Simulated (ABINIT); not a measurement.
# CaF2 (P4/mmm) in ABINIT: reference runs

Reference runs on CaF2: the cell as given and a disturbed copy.

All numbers are computed with ABINIT 10.8.3 (patched build); they aren't measurements. Logs are shortened: lines on timing, memory, paths and dates and some standing lists are left out, and cuts for length are marked. The log counts tension as positive stress, the text compression.

## 1. Starting point

Symmetry: P4/mmm, No. 123, tetragonal system. The conventional cell has a = 3.750 Å, b = 3.750 Å, c = 3.023 Å, α = 90.00°, β = 90.00°, γ = 90.00°. Around Ca (site symmetry 4/mmm) lie 8 F at 2.41 Å. F (site symmetry mmm) has 4 Ca at 2.41 Å and 4 F at 2.65 Å as nearest neighbours.

The cell comes from a database or a generator and needn't be the stable form of this composition.

## 2. Single point, PBE

The input, run.abi:

```
# Pseudopotentials
pp_dirpath "./"
pseudos "Ca.GGA_PBE-JTH.xml, F.GGA_PBE-JTH.xml"

# Structure
structure "poscar:POSCAR"
natom 3

# Plane-wave basis
ecut 23.0
pawecutdg 45.0
pawxcdev 0

# k points
kptopt 1
ngkpt 7 7 9
nshiftk 1
shiftk 0.0 0.0 0.0

# Exchange and correlation
ixc 11

# Bands and occupations
nband 16
occopt 3
tsmear 0.05 eV

# SCF cycle
nstep 100
tolvrs 1.0e-9

# Output
iomode 3
prtwf 0
prteig 0
prtebands 0
enunit 1
prtden 1
prtvha 1
prtvclmb 1
prtpot 1
```

The input, POSCAR:

```
CaF2
1.0
    3.7495730000      0.0000000000      0.0000000000
    0.0000000000      3.7495730000      0.0000000000
    0.0000000000      0.0000000000      3.0228940000
Ca F
1 2
Direct
    0.0000000000      0.0000000000      0.5000000000  Ca
    0.5000000000      0.0000000000      0.0000000000  F
    0.0000000000      0.5000000000      0.0000000000  F
```

Potentials or basis: JTH PAW PBE v2.0.

Run with:

```
$ abinit run.abi > log 2>&1
```

run.abo:

```text
.Version 10.8.3 of ABINIT
 Symmetries : space group P4/m m m (#123); Bravais tP (primitive tetrag.)
================================================================================
 Values of the parameters that define the memory need of the present run
     intxc =       0    ionmov =       0      iscf =      17    lmnmax =      18
     lnmax =       6     mgfft =      32  mpssoang =       3    mqgrid =    3001
     natom =       3  nloc_mem =       2    nspden =       1   nspinor =       1
    nsppol =       1      nsym =      16    n1xccc =       1    ntypat =       2
    occopt =       3   xclevel =       2
       mpw =        1528          nfft =       27648          nkpt =          50
 PAW method is used; the additional fine FFT grid is defined by:
   mgfftf=        45    nfftf =     72900
================================================================================
================================================================================

--------------------------------------------------------------------------------
------------- Echo of variables that govern the present computation ------------
--------------------------------------------------------------------------------
 -outvars: echo values of preprocessed input variables --------
            acell      1.0000000000E+00  1.0000000000E+00  1.0000000000E+00 Bohr
              amu      4.00780000E+01  1.89984032E+01
             ecut      2.30000000E+01 Hartree
           enunit           1
              ixc          11
         kptrlatt        7    0    0      0    7    0      0    0    9
          kptrlen      4.95996624E+01
            natom           3
            nband          16
            ngfft          32      32      27
          ngfftdg          45      45      36
             nkpt          50
            nstep         100
             nsym          16
           ntypat           2
           occopt           3
        pawecutdg      4.50000000E+01 Hartree
         pawxcdev           0
        prtebands           0
           prteig           0
           prtpot           1
         prtvclmb           1
           prtvha           1
            prtwf           0
            rprim      7.0856660591E+00  0.0000000000E+00  0.0000000000E+00
                       0.0000000000E+00  7.0856660591E+00  0.0000000000E+00
                       0.0000000000E+00  0.0000000000E+00  5.7124417676E+00
          spgroup         123
           tolvrs      1.00000000E-09
           tsmear      1.83746611E-03 Hartree
            typat      1  2  2
           useylm           1
           xangst      0.0000000000E+00  0.0000000000E+00  1.5114470000E+00
                       1.8747865000E+00  0.0000000000E+00  0.0000000000E+00
                       0.0000000000E+00  1.8747865000E+00  0.0000000000E+00
            xcart      0.0000000000E+00  0.0000000000E+00  2.8562208838E+00
                       3.5428330295E+00  0.0000000000E+00  0.0000000000E+00
                       0.0000000000E+00  3.5428330295E+00  0.0000000000E+00
             xred      0.0000000000E+00  0.0000000000E+00  5.0000000000E-01
                       5.0000000000E-01  0.0000000000E+00  0.0000000000E+00
                       0.0000000000E+00  5.0000000000E-01  0.0000000000E+00
            znucl       20.00000    9.00000

================================================================================

 chkinp: Checking input parameters for consistency.

================================================================================
== DATASET  1 ==================================================================

--- !DatasetInfo
iteration_state: {dtset: 1, }
dimensions: {natom: 3, nkpt: 50, mband: 16, nsppol: 1, nspinor: 1, nspden: 1, mpw: 1528, }
cutoff_energies: {ecut:  23.0, pawecutdg:  45.0, }
electrons: {nelect:   2.40000000E+01, charge:   0.00000000E+00, occopt:   3.00000000E+00, tsmear:   1.83746611E-03, }
meta: {optdriver: 0, ionmov: 0, optcell: 0, iscf: 17, paral_kgb: 0, }
...

 Exchange-correlation functional for the present dataset will be:
  GGA: Perdew-Burke-Ernzerhof functional - ixc=11
  J.P.Perdew, K.Burke, M.Ernzerhof, PRL 77, 3865 (1996)

 Real(R)+Recip(G) space primitive vectors, cartesian coordinates (Bohr,Bohr^-1):
 R(1)=  7.0856661  0.0000000  0.0000000  G(1)=  0.1411300  0.0000000  0.0000000
 R(2)=  0.0000000  7.0856661  0.0000000  G(2)=  0.0000000  0.1411300  0.0000000
 R(3)=  0.0000000  0.0000000  5.7124418  G(3)=  0.0000000  0.0000000  0.1750565
 Unit cell volume ucvol=  2.8680264E+02 bohr^3
 Angles (23,13,12)=  9.00000000E+01  9.00000000E+01  9.00000000E+01 degrees

 Coarse grid specifications (used for wave-functions):

 getcut: wavevector=  0.0000  0.0000  0.0000  ngfft=  32  32  27
         ecut(hartree)=     23.000   => boxcut(ratio)=   2.09190

 Fine grid specifications (used for densities):

 getcut: wavevector=  0.0000  0.0000  0.0000  ngfft=  45  45  36
         ecut(hartree)=     45.000   => boxcut(ratio)=   2.05637

--- Pseudopotential description ------------------------------------------------
- pspini: atom type   1  psp file is ./Ca.GGA_PBE-JTH.xml
 Pseudopotential format is: paw10
 basis_size (lnmax)=  6 (lmn_size= 18), orbitals=   0   0   1   1   2   2
 Spheres core radius: rc_sph= 1.91415326
 Shapefunction is SIN type: shapef(r)=[sin(pi*r/rshp)/(pi*r/rshp)]**2
 Radius for shape functions =  1.70813664
 Compensation charge density is not taken into account in XC energy/potential

- pspini: atom type   2  psp file is ./F.GGA_PBE-JTH.xml
 Pseudopotential format is: paw10
 basis_size (lnmax)=  4 (lmn_size=  8), orbitals=   0   0   1   1
 Spheres core radius: rc_sph= 1.40288605
 Shapefunction is SIN type: shapef(r)=[sin(pi*r/rshp)/(pi*r/rshp)]**2
 Radius for shape functions =  1.20455331
 Compensation charge density is not taken into account in XC energy/potential

   6.63721049E+02                                ecore*ucvol(ha*bohr**3)
--------------------------------------------------------------------------------

================================================================================

--- !BeginCycle
iteration_state: {dtset: 1, }
solver: {iscf: 17, nstep: 100, nline: 4, wfoptalg: 10, }
tolerances: {tolvrs: 1.00E-09, }
...

     iter   Etot(hartree)      deltaE(h)  residm     nres2
 ETOT  1  -86.057457047522    -8.606E+01 1.059E-01 1.455E+01
 ETOT  2  -86.071381507721    -1.392E-02 3.219E-02 7.675E+00
 ETOT  3  -86.063718236921     7.663E-03 8.412E-03 5.448E-01
 ETOT  4  -86.064495444136    -7.772E-04 2.882E-03 3.197E-02
 ETOT  5  -86.064689418572    -1.940E-04 7.419E-03 5.580E-03
 ETOT  6  -86.064853487358    -1.641E-04 5.652E-03 3.788E-04
 ETOT  7  -86.064869358197    -1.587E-05 3.891E-03 4.598E-05
 ETOT  8  -86.064870156033    -7.978E-07 2.325E-03 2.487E-06
 ETOT  9  -86.064870187931    -3.190E-08 5.697E-04 1.963E-07
 ETOT 10  -86.064870190067    -2.136E-09 3.252E-04 1.440E-08
 ETOT 11  -86.064870190151    -8.448E-11 2.188E-04 2.594E-09
 ETOT 12  -86.064870190169    -1.795E-11 1.808E-04 8.711E-11

 At SCF step   12       nres2   =  8.71E-11 < tolvrs=  1.00E-09 =>converged.

 Cartesian components of stress tensor (hartree/bohr^3)
  sigma(1 1)=  1.19308687E-05  sigma(3 2)=  0.00000000E+00
  sigma(2 2)=  1.19308687E-05  sigma(3 1)=  0.00000000E+00
  sigma(3 3)=  1.64922313E-05  sigma(2 1)=  0.00000000E+00

--- !ResultsGS
iteration_state: {dtset: 1, }
comment   : Summary of ground state results
lattice_vectors:
- [  7.0856661,   0.0000000,   0.0000000, ]
- [  0.0000000,   7.0856661,   0.0000000, ]
- [  0.0000000,   0.0000000,   5.7124418, ]
lattice_lengths: [   7.08567,    7.08567,    5.71244, ]
lattice_angles: [ 90.000,  90.000,  90.000, ] # degrees, (23, 13, 12)
lattice_volume:   2.8680264E+02
convergence: {deltae: -1.795E-11, res2:  8.711E-11, residm:  1.808E-04, diffor: null, }
etotal    :  -8.60648702E+01
entropy   :   0.00000000E+00
fermie    :   1.13588450E-01
cartesian_stress_tensor: # hartree/bohr^3
- [  1.19308687E-05,   0.00000000E+00,   0.00000000E+00, ]
- [  0.00000000E+00,   1.19308687E-05,   0.00000000E+00, ]
- [  0.00000000E+00,   0.00000000E+00,   1.64922313E-05, ]
pressure_GPa:  -3.9575E-01
xred      :
- [  0.0000E+00,   0.0000E+00,   5.0000E-01, Ca]
- [  5.0000E-01,   0.0000E+00,   0.0000E+00,  F]
- [  0.0000E+00,   5.0000E-01,   0.0000E+00,  F]
cartesian_forces: # hartree/bohr
- [ -0.00000000E+00,  -0.00000000E+00,  -0.00000000E+00, ]
- [ -0.00000000E+00,  -0.00000000E+00,  -0.00000000E+00, ]
- [ -0.00000000E+00,  -0.00000000E+00,  -0.00000000E+00, ]
force_length_stats: {min:   0.00000000E+00, max:   0.00000000E+00, mean:   0.00000000E+00, }
...

 Integrated electronic density in atomic spheres:
 ------------------------------------------------
 Atom  Sphere_radius  Integrated_density
    1        1.91415          7.39497891
    2        1.40289          5.66421512
    3        1.40289          5.66421512

================================================================================

 ----iterations are completed or convergence reached----

 Mean square residual over all n,k,spin=   12.952E-07; max=  18.084E-05
 reduced coordinates (array xred) for    3 atoms
       0.000000000000      0.000000000000      0.500000000000
       0.500000000000      0.000000000000      0.000000000000
       0.000000000000      0.500000000000      0.000000000000
 rms dE/dt=  0.0000E+00; max dE/dt=  0.0000E+00; dE/dt below (all hartree)
    1       0.000000000000      0.000000000000      0.000000000000
    2       0.000000000000      0.000000000000      0.000000000000
    3       0.000000000000      0.000000000000      0.000000000000

 cartesian coordinates (angstrom) at end:
    1      0.00000000000000     0.00000000000000     1.51144700000000
    2      1.87478650000000     0.00000000000000     0.00000000000000
    3      0.00000000000000     1.87478650000000     0.00000000000000

 cartesian forces (hartree/bohr) at end:
    1     -0.00000000000000    -0.00000000000000    -0.00000000000000
    2     -0.00000000000000    -0.00000000000000    -0.00000000000000
    3     -0.00000000000000    -0.00000000000000    -0.00000000000000
 frms,max,avg= 0.0000000E+00 0.0000000E+00   0.000E+00  0.000E+00  0.000E+00 h/b

 cartesian forces (eV/Angstrom) at end:
    1     -0.00000000000000    -0.00000000000000    -0.00000000000000
    2     -0.00000000000000    -0.00000000000000    -0.00000000000000
    3     -0.00000000000000    -0.00000000000000    -0.00000000000000
 frms,max,avg= 0.0000000E+00 0.0000000E+00   0.000E+00  0.000E+00  0.000E+00 e/A
 length scales=  1.000000000000  1.000000000000  1.000000000000 bohr
              =  0.529177210544  0.529177210544  0.529177210544 angstroms
 Fermi (or HOMO) energy (eV) =   3.09090   Average Vxc (eV)=  -9.31093
 Eigenvalues (   eV  ) for nkpt=  50  k points:
 kpt#   1, nband= 16, wtk=  0.00227, kpt=  0.0000  0.0000  0.0000 (reduced coord)
 -36.47542  -19.48120  -18.84547  -17.41333  -17.41333  -17.15780   -1.25122   -1.25122
  -0.37290    0.00662    0.48290    0.48290    6.22951    7.55939    8.67022    9.34899
 prteigrs : prtvol=0 or 1, do not print more k-points.

--- !EnergyTerms
iteration_state     : {dtset: 1, }
comment             : Components of total free energy in Hartree
kinetic             :  2.96293974446446E+01
hartree             :  2.40827182580540E+01
xc                  : -1.14372334061541E+01
Ewald energy        : -5.85204478046753E+01
psp_core            :  2.31420828264517E+00
local_psp           : -7.63318078077939E+01
PAW spherical_terms :  4.19829577746292E+00
internal            : -8.60648692558167E+01
'-kT*entropy'       :  1.87990621797808E-15
total_energy        : -8.60648692558167E+01
total_energy_eV     : -2.34194439952988E+03
...

--- !EnergyTermsDC
iteration_state     : {dtset: 1, }
comment             : '"Double-counting" decomposition of free energy'
band_energy         : -9.63853535960944E+00
Ewald energy        : -5.85204478046753E+01
psp_core            :  2.31420828264517E+00
xc_dc               : -2.06760520433962E+01
PAW spherical_terms :  4.55956734866490E-01
internal            : -8.60648701901693E+01
'-kT*entropy'       :  1.87990621797808E-15
total_energy_dc     : -8.60648701901693E+01
total_energy_dc_eV  : -2.34194442495491E+03
...

--- !EnergyTermsWithPAWCore
iteration_state     : {dtset: 1, }
comment             : 'Components of total free energy, including PAW core contributions'
Total energy        : -8.80420469404019E+02
Total energy DC     : -8.80420470338372E+02
Total energy (eV)   : -2.39574614518207E+04
Total energy DC (eV): -2.39574614772457E+04
...

 Cartesian components of stress tensor (hartree/bohr^3)
  sigma(1 1)=  1.19308687E-05  sigma(3 2)=  0.00000000E+00
  sigma(2 2)=  1.19308687E-05  sigma(3 1)=  0.00000000E+00
  sigma(3 3)=  1.64922313E-05  sigma(2 1)=  0.00000000E+00

-Cartesian components of stress tensor (GPa)         [Pressure= -3.9575E-01 GPa]
- sigma(1 1)=  3.51018277E-01  sigma(3 2)=  0.00000000E+00
- sigma(2 2)=  3.51018277E-01  sigma(3 1)=  0.00000000E+00
- sigma(3 3)=  4.85218198E-01  sigma(2 1)=  0.00000000E+00

== END DATASET(S) ==============================================================
================================================================================

 -outvars: echo values of variables after computation  --------
            acell      1.0000000000E+00  1.0000000000E+00  1.0000000000E+00 Bohr
           etotal     -8.6064870190E+01
            fcart     -0.0000000000E+00 -0.0000000000E+00 -0.0000000000E+00
                      -0.0000000000E+00 -0.0000000000E+00 -0.0000000000E+00
                      -0.0000000000E+00 -0.0000000000E+00 -0.0000000000E+00
            rprim      7.0856660591E+00  0.0000000000E+00  0.0000000000E+00
                       0.0000000000E+00  7.0856660591E+00  0.0000000000E+00
                       0.0000000000E+00  0.0000000000E+00  5.7124417676E+00
           strten      1.1930868734E-05  1.1930868734E-05  1.6492231322E-05
                       0.0000000000E+00  0.0000000000E+00  0.0000000000E+00
           xangst      0.0000000000E+00  0.0000000000E+00  1.5114470000E+00
                       1.8747865000E+00  0.0000000000E+00  0.0000000000E+00
                       0.0000000000E+00  1.8747865000E+00  0.0000000000E+00
             xred      0.0000000000E+00  0.0000000000E+00  5.0000000000E-01
                       5.0000000000E-01  0.0000000000E+00  0.0000000000E+00
                       0.0000000000E+00  5.0000000000E-01  0.0000000000E+00
 Calculation completed.
```

Run time: 35 s. Hardware: 1 thread of Arm Neoverse V2, shared host; peak memory 0.14 GiB.

Results:

| Item | Value |
| --- | --- |
| Free energy | -2341.9444 eV |
| Pressure | -0.4 GPa |
| Band gap on the k mesh | 5.21 eV, indirect (least direct gap 5.75 eV) |
| Valence electrons inside the program's atomic spheres | Ca 7.39; F 5.66 |

Caveat: an odd mesh through Γ misses points on the zone boundary, where band edges often lie.

## 3. Single point, PBE (atoms moved at random, drawn with an rms of 0.05 Å)

run.abi: that of step 2 with these lines changed.

```diff
@@ -5,4 +5,18 @@
 # Structure
-structure "poscar:POSCAR"
+acell 3*1.0 Angstrom
+rprim
+     3.7495730000     0.0000000000     0.0000000000
+     0.0000000000     3.7495730000     0.0000000000
+     0.0000000000     0.0000000000     3.0228940000
+ntypat 2
+znucl 20 9
 natom 3
+typat 1 2 2
+xred
+    -0.0023300000     0.0067720000     0.5121790000
+     0.4975010000    -0.0106470000     0.0099140000
+     0.0119460000     0.5057260000     0.0002840000
+chkprim 0
+chksymtnons 0
+tolsym 1.0e-6
 
@@ -25,3 +39,3 @@
 occopt 3
-tsmear 0.05 eV
+tsmear 0.00183747
 
@@ -36,3 +50,3 @@
 prtebands 0
-enunit 1
+enunit 2
 prtden 1
```

Potentials or basis: JTH PAW PBE v2.0.

Run with:

```
$ abinit run.abi > log 2>&1
```

Wall time 2.3 min (1 thread of Arm Neoverse V2, shared host); peak memory 0.27 GiB.

Results (log left out):

| Item | Value |
| --- | --- |
| Free energy | -2341.9311 eV |
| Pressure | -0.4 GPa |
| Largest force | 0.302 eV/Å |
| Band gap on the k mesh | 5.21 eV, indirect (least direct gap 5.74 eV) |
| Valence electrons inside the program's atomic spheres | Ca 7.40; F 5.69, 5.68 |

Forces on the atoms (eV/Å):
```
Ca   0.039 -0.052 -0.058
F    0.173  0.245  0.034
F   -0.212 -0.193  0.025
```

Stress tensor (GPa, compression positive):
```
-0.33  0.12  0.03
 0.12 -0.30  0.03
 0.03  0.03 -0.48
```

Levels at points of the mesh, in eV from the valence-band top:
```csv
k point,band 8,band 9,band 10,band 11,band 12,band 13,band 14,band 15,band 16
"(0.00, 0.00, 0.00)",-2.27,-1.40,-1.01,-0.55,-0.53,5.21,6.53,7.65,8.33
```

Caveat: an odd mesh through Γ misses points on the zone boundary, where band edges often lie.
